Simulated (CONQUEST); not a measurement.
# CoO (I4/mmm) in CONQUEST: further runs, part 2 of 2

CONQUEST 1.3. Earlier steps stand in the parts before.

## (3) Single point, PBE, collinear spin, ferromagnetic start

File Conquest_input:

```
IO.Title CoO
IO.Coordinates coords.dat
IO.FractionalAtomicCoords T
IO.Iprint 2
IO.Iprint_init 1
General.NumberOfSpecies 2
General.PseudopotentialType hamann
AtomMove.TypeOfRun static
AtomMove.FullStress T
Grid.GridCutoff 150
DM.SolutionMethod diagon
Diag.MPMesh T
Diag.GammaCentred T
Diag.MPMeshX 7
Diag.MPMeshY 7
Diag.MPMeshZ 5
Diag.kT 0.00183747
minE.SCTolerance 1e-6
SC.MaxIters 100
IO.AtomChargeOutput T
Spin.SpinPolarised T
Spin.FixSpin F
SC.LinearMixingFactor 0.3
SC.MaxPulay 8
IO.DumpChargeDensity T
IO.DumpTotPot T
%block ChemicalSpeciesLabel
1 58.930 Co
2 16.000 O
%endblock
%block Co
Atom.SpinNeUp 9.5000
Atom.SpinNeDn 7.5000
%endblock
%block O
Atom.SpinNeUp 3.0000
Atom.SpinNeDn 3.0000
%endblock
```

File coords.dat:

```
    5.6994139919     0.0000000000     0.0000000000
    0.0000000000     5.6994139919     0.0000000000
    0.0000000000     0.0000000000     7.9642414453
4
  0.0000000000   0.0000000000   0.0000000000 1 T T T
  0.5000000000   0.5000000000   0.5000000000 1 T T T
  0.0000000000   0.0000000000   0.5000000000 2 T T T
  0.5000000000   0.5000000000   0.0000000000 2 T T T
```

Potentials or basis: PseudoDojo NC PBE, DZP, grid cutoff 150 Ha.

Launch:

```bash
Conquest
```

Standard output:

```text
Simulation cell dimensions:     5.6994 a0 x     5.6994 a0 x     7.9642 a0

      Atomic coordinates (a0)
         Atom         X         Y         Z  Species
            1    0.0000    0.0000    0.0000        1
            2    2.8497    2.8497    3.9821        1
            3    0.0000    0.0000    3.9821        2
            4    2.8497    2.8497    0.0000        2

         Monkhorst-Pack mesh:   7 x   7 x   5 gamma-centred
        This calculation includes non-local pseudopotentials,
         with a maximum core radius of      6.78385676

    Job title: CoO
    Job to be run: static calculation

    Ground state search:
      Support functions represented with PAO basis
      1:1 PAO to SF mapping
      Spin-polarised electrons; population difference free
      Solving for the K matrix using diagonalisation
      Using Fermi-Dirac smearing

    Integration grid size:     32 x   32 x   48

    Integration grid spacing:  0.178 a0 x 0.178 a0 x 0.166 a0

    Number of species:  2
    --------------------------------------------------------
    |   #  mass (au)  Charge (e)  SF Rad (a0)  NSF  Label  |
    --------------------------------------------------------
    |   1     58.930      17.000        7.124   19  Co     |
    |   2     16.000       6.000        5.165   13  O      |
    --------------------------------------------------------
          SCF tolerance:                 0.00000100
          SCF iterations:               100

    The functional used will be GGA PBE96

           radial cut-off to be used is taken to be max PAO cut-off radius for this species:    6.783857

           greatest ang. mom. for making density from PAOs:  2

           radial cut-off to be used is taken to be max PAO cut-off radius for this species:    4.914330

           greatest ang. mom. for making density from PAOs:  2
    Minimum blocs/proc is      768. Maximum blocs/proc is      768
    set_atom_dens: In set_atomic_density, electrons (spin=1):      25.000000000000
    set_atom_dens: In set_atomic_density, electrons (spin=2):      21.000000000000
 matrix_size & matrix_size_padH =           64          64

    Screened ion int: energy:    -269.101710491599 Ha

    new_SC_potl: Starting.  Tolerance:  0.10000E-05

    PulayMixSC: Starting Pulay mixing, A_up =  0.300 A_dn =  0.300
    PulayMixSC: Spin populations are to be relaxed.
          Harris-Foulkes Energy            :      -339.036794091987588 Ha
          GroundState Energy (E-(1/2)TS)   :      -339.038209148386045 Ha
          Free Energy (E-TS)               :      -339.039624204784445 Ha
          DFT Total Energy                 :      -338.975190225779613 Ha
          Total number of electrons        :        46.000000000000000
          Number of electrons spin up      :        24.999999999999705
          Number of electrons spin down    :        21.000000000000298
          Spin polarisation (NeUP - NeDN)  :         3.999999999999407
    PulayMixSC: Pulay iteration     1 residual:              0.75967E-02
          Harris-Foulkes Energy            :      -339.022771026124360 Ha
          GroundState Energy (E-(1/2)TS)   :      -339.024253327078384 Ha
          Free Energy (E-TS)               :      -339.025735628032464 Ha
          DFT Total Energy                 :      -339.012380219758256 Ha
          Total number of electrons        :        46.000000032992361
          Number of electrons spin up      :        25.130887537649834
          Number of electrons spin down    :        20.869112495342527
          Spin polarisation (NeUP - NeDN)  :         4.261775042307306
    PulayMixSC: Pulay iteration     2 residual:              0.52202E-02
          Harris-Foulkes Energy            :      -339.026167452710411 Ha
          GroundState Energy (E-(1/2)TS)   :      -339.027637957573802 Ha
          Free Energy (E-TS)               :      -339.029108462437193 Ha
          DFT Total Energy                 :      -339.017974671211562 Ha
          Total number of electrons        :        46.000000222963926
          Number of electrons spin up      :        25.178735376450987
          Number of electrons spin down    :        20.821264846512939
          Spin polarisation (NeUP - NeDN)  :         4.357470529938048
    PulayMixSC: Pulay iteration     3 residual:              0.40966E-02
          Harris-Foulkes Energy            :      -339.031007713636768 Ha
          GroundState Energy (E-(1/2)TS)   :      -339.032492162740994 Ha
          Free Energy (E-TS)               :      -339.033976611845162 Ha
          DFT Total Energy                 :      -339.029295764362018 Ha
          Total number of electrons        :        46.000000242858533
          Number of electrons spin up      :        25.372769312603438
          Number of electrons spin down    :        20.627230930255099
          Spin polarisation (NeUP - NeDN)  :         4.745538382348339
    PulayMixSC: Pulay iteration     4 residual:              0.24488E-02
          Harris-Foulkes Energy            :      -339.032165684725896 Ha
          GroundState Energy (E-(1/2)TS)   :      -339.033570916070403 Ha
          Free Energy (E-TS)               :      -339.034976147414909 Ha
          DFT Total Energy                 :      -339.031482556942990 Ha
          Total number of electrons        :        45.999998879806782
          Number of electrons spin up      :        25.524624840646343
          Number of electrons spin down    :        20.475374039160435
          Spin polarisation (NeUP - NeDN)  :         5.049250801485908
    PulayMixSC: Pulay iteration     5 residual:              0.21306E-02
          Harris-Foulkes Energy            :      -339.034573615753629 Ha
          GroundState Energy (E-(1/2)TS)   :      -339.035685877197238 Ha
          Free Energy (E-TS)               :      -339.036798138640847 Ha
          DFT Total Energy                 :      -339.034722227949317 Ha
          Total number of electrons        :        45.999996812750936
          Number of electrons spin up      :        26.071092846610128
          Number of electrons spin down    :        19.928903966140808
          Spin polarisation (NeUP - NeDN)  :         6.142188880469320
    PulayMixSC: Pulay iteration     6 residual:              0.54336E-03
          Harris-Foulkes Energy            :      -339.034644268245529 Ha
          GroundState Energy (E-(1/2)TS)   :      -339.035801023582508 Ha
          Free Energy (E-TS)               :      -339.036957778919543 Ha
[... 36 lines left out ...]
          DFT Total Energy                 :      -339.034745761127169 Ha
          Total number of electrons        :        45.999994797605524
          Number of electrons spin up      :        25.990709577890989
          Number of electrons spin down    :        20.009285219714531
          Spin polarisation (NeUP - NeDN)  :         5.981424358176458
    PulayMixSC: Pulay iteration    11 residual:              0.12474E-04
          Harris-Foulkes Energy            :      -339.034746506701026 Ha
          GroundState Energy (E-(1/2)TS)   :      -339.035876725178241 Ha
          Free Energy (E-TS)               :      -339.037006943655513 Ha
          DFT Total Energy                 :      -339.034746510049956 Ha
          Total number of electrons        :        45.999995501453355
          Number of electrons spin up      :        25.990026448211399
          Number of electrons spin down    :        20.009969053241957
          Spin polarisation (NeUP - NeDN)  :         5.980057394969442
    PulayMixSC: Pulay iteration    12 residual:              0.65886E-05
          Harris-Foulkes Energy            :      -339.034747580933640 Ha
          GroundState Energy (E-(1/2)TS)   :      -339.035877417509255 Ha
          Free Energy (E-TS)               :      -339.037007254084926 Ha
          DFT Total Energy                 :      -339.034747582370755 Ha
          Total number of electrons        :        45.999995521003001
          Number of electrons spin up      :        25.991285147342523
          Number of electrons spin down    :        20.008710373660481
          Spin polarisation (NeUP - NeDN)  :         5.982574773682042
    PulayMixSC: Pulay iteration    13 residual:              0.45178E-05
          Harris-Foulkes Energy            :      -339.034746876067743 Ha
          GroundState Energy (E-(1/2)TS)   :      -339.035876952947547 Ha
          Free Energy (E-TS)               :      -339.037007029827407 Ha
          DFT Total Energy                 :      -339.034746874995790 Ha
          Total number of electrons        :        45.999996552083267
          Number of electrons spin up      :        25.990435391358076
          Number of electrons spin down    :        20.009561160725191
          Spin polarisation (NeUP - NeDN)  :         5.980874230632885
    PulayMixSC: Pulay iteration    14 residual:              0.10689E-05
          Harris-Foulkes Energy            :      -339.034746630009181 Ha
          GroundState Energy (E-(1/2)TS)   :      -339.035876760030078 Ha
          Free Energy (E-TS)               :      -339.037006890050918 Ha
          DFT Total Energy                 :      -339.034746629978201 Ha
          Total number of electrons        :        45.999996407891523
          Number of electrons spin up      :        25.990478618131490
          Number of electrons spin down    :        20.009517789760032
          Spin polarisation (NeUP - NeDN)  :         5.980960828371458
    PulayMixSC: Pulay iteration    15 residual:              0.31620E-06
    PulayMixSC: Reached SCF tolerance of  0.31620E-06 after     15 iterations
      | Number of electrons (u/d)=        25.990479       20.009518
      |* band energy as 2Tr[K.H] =       -55.748660945041429 Ha
      |  screened ion-ion energy =      -269.101710491598567 Ha
      |  Ha correction           =        -1.159278763491840 Ha
      |  XC correction           =       -13.025096057859860 Ha
      | GS Energy as E-(1/2)TS   =      -339.035876760030078 Ha
      | Free Energy as E-TS      =      -339.037006890050918 Ha
      |* Harris-Foulkes energy   =      -339.034746630009181 Ha
      |* DFT total energy        =      -339.034746629978201 Ha
      |  estimated accuracy      =        -0.000000000030980 Ha

    force: Forces on atoms (Ha/a0)
    force:  Atom   X              Y              Z
    force:     1   0.0000000000  -0.0000000000  -0.0000000000
    force:     2  -0.0000000000   0.0000000000   0.0000000000
    force:     3   0.0000000000  -0.0000000000  -0.0000000000
    force:     4  -0.0000000000  -0.0000000000   0.0000000000

    force: Maximum force :        0.00000000(Ha/a0) on atom         2 in z direction
    force: Force Residual:        0.00000000 Ha/a0
    force: Total stress:         -2.28762758     0.00000000     0.00000000 GPa
                             0.00000000    -2.28762758     0.00000000
                             0.00000000     0.00000000    -3.22355859
    force: Average pressure:      2.59960459 GPa

    force: Finished force
    get_E_and_F: Change in energy during last step of electronic optimisation:  0.24606E-06

    BIBLIOGRAPHY: Please consider citing the following references in the conquest.bib file

    CONQUEST:         Bowler2002pt, Miyazaki2004, Nakata2020
    Basis:            Bowler2019
    DM:               Bowler:2006xr
    Pseudopotentials: Hamann2013, Bowler2019
    XC functional:    Perdew1996
```

It took 3 min on 1 thread of Intel Xeon 6975P-C (Granite Rapids), shared host; peak memory 0.73 GiB.

What came out:

| Item | Value |
| --- | --- |
| Free energy | -9225.6669 eV |
| Pressure | 2.6 GPa |
| Band gap on the k mesh | none (metal or under the smearing width) |
| Net moment | 5.98 μB per cell |
| Site moments | Co +2.62; O +0.37 μB |
| Mulliken charges | Co +0.94; O -0.94 e |

Levels at points of the mesh, in eV from the Fermi level:
Spin up:
```tsv
k point	band 24	band 25	band 26	band 27	band 28	band 29
(0.00, 0.00, 0.00)	-2.56	-2.24	-2.24	0.91	5.86	10.23
```
Spin down:
```
           k point  band 17  band 18  band 19  band 20  band 21  band 22  band 23  band 24
(0.00, 0.00, 0.00)    -2.26    -1.12    -1.12    -1.07    -0.02    -0.02     0.15     0.15
```

Caveat: Mulliken charges move with the basis; the box holds several primitive cells, so bands are folded and the points are those of the box's own zone; moments can come out somewhat high in this basis; the basis of atomic orbitals isn't converged, which shifts pressures, moduli and gaps; semilocal functionals often make such compounds metallic where correlation or magnetic order opens a gap, which also shifts bond lengths. With open d or f shells a metallic result of PBE can be an artefact of self-interaction; +U or a hybrid may open a gap.

## (4) Single point, PBE, collinear spin, ferromagnetic start (atoms moved at random, drawn with an rms of 0.05 Å)

Conquest_input: that of step 3 with these lines changed.

```diff
@@ -24,4 +24,2 @@
 SC.MaxPulay 8
-IO.DumpChargeDensity T
-IO.DumpTotPot T
 %block ChemicalSpeciesLabel
```

File coords.dat:

```
    5.6994139919     0.0000000000     0.0000000000
    0.0000000000     5.6994139919     0.0000000000
    0.0000000000     0.0000000000     7.9642414453
4
  0.0127740000   0.0025510000   0.9921690000 1 T T T
  0.5127740000   0.5025510000   0.4921690000 1 T T T
  0.4949580000   0.5100020000   0.0046270000 2 T T T
  0.9949580000   0.0100020000   0.5046270000 2 T T T
```

Launch:

```bash
Conquest
```

It took 3.1 min on 1 thread of Intel Xeon 6975P-C (Granite Rapids), shared host; peak memory 0.73 GiB.

The run converged. Its results:

| Quantity | Value |
| --- | --- |
| Pressure | 2.9 GPa |
| Band gap on the k mesh | none (metal or under the smearing width) |
| Net moment | 5.98 μB per cell |
| Site moments | Co +2.62; O +0.37 μB |
| Mulliken charges | Co +0.94; O -0.94 e |

Stress tensor (GPa, compression positive):
```
 2.17 -0.28  0.28
-0.28  2.37 -0.06
 0.28 -0.06  4.27
```

Caveat: Mulliken charges move with the basis; moments can come out somewhat high in this basis; the real-space grid is too coarse here: the forces don't sum to zero and aren't listed, and the energy moves when atoms move against the grid; the basis of atomic orbitals isn't converged, which shifts pressures, moduli and gaps; semilocal functionals often make such compounds metallic where correlation or magnetic order opens a gap, which also shifts bond lengths.
